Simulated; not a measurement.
Structures of ScRe2: which is lowest?

Plane-wave DFT with scalar-relativistic PAW potentials, cutoff 420 eV, Γ-centred meshes chosen by cell and gap, Gaussian smearing with energies taken to zero width. Every cell was relaxed (cell and atoms) in a run of its own, within the symmetry of its start. Functional: PBE.

Relaxed structures (starts from databases or built by putting these elements on another compound's sites):
A. Pnnm, 6 atoms in the computed cell, a = 2.729 Å, b = 7.868 Å, c = 4.537 Å; sites (symmetry × multiplicity) Sc ..2/m × 2, Re ..m × 4; start: built
B. P6_3/mmc, 12 atoms in the computed cell, a = 5.289 Å, c = 8.594 Å; sites (symmetry × multiplicity) Sc 3m. × 4, Re -3m. × 2 + mm2 × 6; start: database

Question: Rank them by energy. Could pressure change the order?

Answer:
| structure | group | E − E(lowest) (meV/atom) | V (Å³/atom) | gap on mesh (eV) |
| --- | --- | --- | --- | --- |
| B | P6_3/mmc | 0.0 | 17.35 | 0.00 |
| A | Pnnm | 564 | 16.24 | 0.00 |

B is lowest, 564 meV/atom under A. A is denser by 1.11 Å³/atom, so pressure favours it: ΔE/ΔV, with ΔE in eV and 1 eV/Å³ = 160.2 GPa, gives about 81 GPa for equal enthalpy if both cells were rigid; at such pressures compression changes ΔV much, so this is a scale only. Other structures may lie lower than all of these, and vibrations aren't counted.

Spin-orbit coupling is left out, which matters for the bands of heavy elements.

Run times: of two timed runs behind this (PBE cell relaxation; inputs of 6 to 12 atoms), the shorter took 5.1 min of wall time and the longer 5.2 min, on one thread of Arm Neoverse V2. Launch command: `dft run input.yaml --threads 1 --pin off --max-ram 2560MiB --backend cpu --events-out ev --progress --plain --runs-dir out`. The hosts were shared with other jobs. The program was a development build.
